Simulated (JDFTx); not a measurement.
Crystal: GaP.

```xyz
4
Lattice="3.8417 0.0000 0.0000 -1.9209 3.3270 0.0000 0.0000 0.0000 6.3329" Properties=species:S:1:pos:R:3 pbc="T T T"
Ga    0.0000    2.2180    0.0003
Ga    1.9209    1.1090    3.1668
P     0.0000    2.2180    2.3682
P     1.9209    1.1090    5.5346
```

Measurements of this composition are mostly on another form, of space group No. 216.

```yaml
Program: JDFTx 1.7.0 (patched build)
Task: relaxation of cell and atoms
Functional: LDA
Potentials_or_basis: PseudoDojo-SR-LDA-0.4.1-standard
Cutoff: 1088 eV
Density_cutoff: 8708 eV
k_mesh: 6 × 6 × 3
Occupations: fermi-dirac, width 0.05 eV
Spin: no spin polarisation
```

At the start: pressure -2.9 GPa; volume 20.24 Å³/atom.

Question: Where does the relaxation end?

Answer: Over 5 steps the energy falls by 6.6 meV/atom and the volume is 19.54 Å³/atom (-3.4 %); space group P6_3mc (No. 186, to 0.05 Å).

The path:
```csv
step,energy change (eV),largest force (eV/Å),pressure (GPa),volume (Å³)
1,0.0000,0.0063,-2.93,80.94
2,-0.0098,0.0037,-2.36,80.35
3,-0.0262,0.0016,0.07,78.10
4,-0.0262,0.0012,0.00,78.16
5,-0.0262,0.0038,0.00,78.16
```

Final structure:
```cif
data_structure
_symmetry_space_group_name_H-M 'P 1'
_symmetry_Int_Tables_number 1
_cell_length_a 3.7969
_cell_length_b 3.7969
_cell_length_c 6.2605
_cell_angle_alpha 90.000
_cell_angle_beta 90.000
_cell_angle_gamma 120.000
_cell_volume 78.16
loop_
_atom_site_label
_atom_site_type_symbol
_atom_site_fract_x
_atom_site_fract_y
_atom_site_fract_z
_atom_site_occupancy
Ga1 Ga 0.33333 0.66667 0.00009 1
Ga2 Ga 0.66667 0.33333 0.50009 1
P1 P 0.33333 0.66667 0.37391 1
P2 P 0.66667 0.33333 0.87391 1
```

Caveat: an odd mesh through Γ misses points on the zone boundary, where band edges often lie.

Cost: the LDA cell relaxation behind this (4 atoms in its input) took 7.1 min of wall time on one thread of Arm Neoverse V1. Launch command: `jdftx -c 1 -i GaP.in -o GaP.out`. The host was shared, so the time is rough.
